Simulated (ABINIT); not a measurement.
Set up this calculation in ABINIT 10.8.3 (patched build), as the native input.

| Item | Value |
| --- | --- |
| Task | single point |
| Functional | PBEsol |
| Potentials or basis | JTH PAW PBE v2.0 |
| Cutoff | 1116 eV |
| k mesh | 8 × 8 × 8 |
| Occupations | fermi-dirac, width 0.05 eV |
| Spin | collinear spin, ferromagnetic start |
| Starting moments | [0.0, 1.0, 1.0, 1.0] μB |
| Fine-grid cutoff | 1714.32 eV |

The system is Ni3Ge.

```
CELL_PARAMETERS angstrom
3.53033 0.00000 0.00000
0.00000 3.53033 0.00000
0.00000 0.00000 3.53033
ATOMIC_POSITIONS crystal
Ge 0.00000 0.00000 0.00000
Ni 0.50000 0.50000 0.00000
Ni 0.00000 0.50000 0.50000
Ni 0.50000 0.00000 0.50000
```

The cell comes from a database or a generator and needn't be the stable form of this composition.

These files were run (other wordings do the same):

run.abi

```
# Pseudopotentials
pp_dirpath "./"
pseudos "Ge.GGA_PBE-JTH.xml, Ni.GGA_PBE-JTH.xml"

# Structure
acell 6.6713645901 6.6713645901 6.6713645901
rprim
     1.0000000000     0.0000000000     0.0000000000
     0.0000000000     1.0000000000     0.0000000000
     0.0000000000     0.0000000000     1.0000000000
ntypat 2
znucl 32 28
natom 4
typat 1 2 2 2
xred
     0.0000000000     0.0000000000     0.0000000000
     0.5000000000     0.5000000000     0.0000000000
     0.0000000000     0.5000000000     0.5000000000
     0.5000000000     0.0000000000     0.5000000000

# Plane-wave basis
ecut 41.0
pawecutdg 63.0
pawxcdev 0

# k points
kptopt 1
ngkpt 8 8 8
nshiftk 1
shiftk 0.0 0.0 0.0

# Exchange and correlation
ixc -116133

# Bands and occupations
nband 42
occopt 3
tsmear 0.05 eV

# Spin
nsppol 2
spinat
     0.0000000000     0.0000000000     0.0000000000
     0.0000000000     0.0000000000     1.0000000000
     0.0000000000     0.0000000000     1.0000000000
     0.0000000000     0.0000000000     1.0000000000

# SCF cycle
nstep 100
tolvrs 1.0e-9

# Output
iomode 3
prtwf 0
prtden 0
prteig 0
prtebands 0
```

Potentials or basis: JTH PAW PBE v2.0.

Launch:

```console
$ mpirun --bind-to none -np 4 abinit run.abi > log 2>&1
```

It gave:

| Property | Result |
| --- | --- |
| Pressure | 0.1 GPa |
| Band gap on the k mesh | none (metal or under the smearing width) |
| Net moment | 0.00 μB per cell |
| Valence electrons inside the program's atomic spheres | Ge 12.48; Ni 15.89 |

Caveat: small starting moments can end in a higher magnetic state in this program; the PAW data sets were made with another functional, which shifts forces and pressure a little.

It took 2.8 min on 4 MPI ranks on Arm Neoverse V1, on a shared host, peak memory 0.8 GiB a rank.
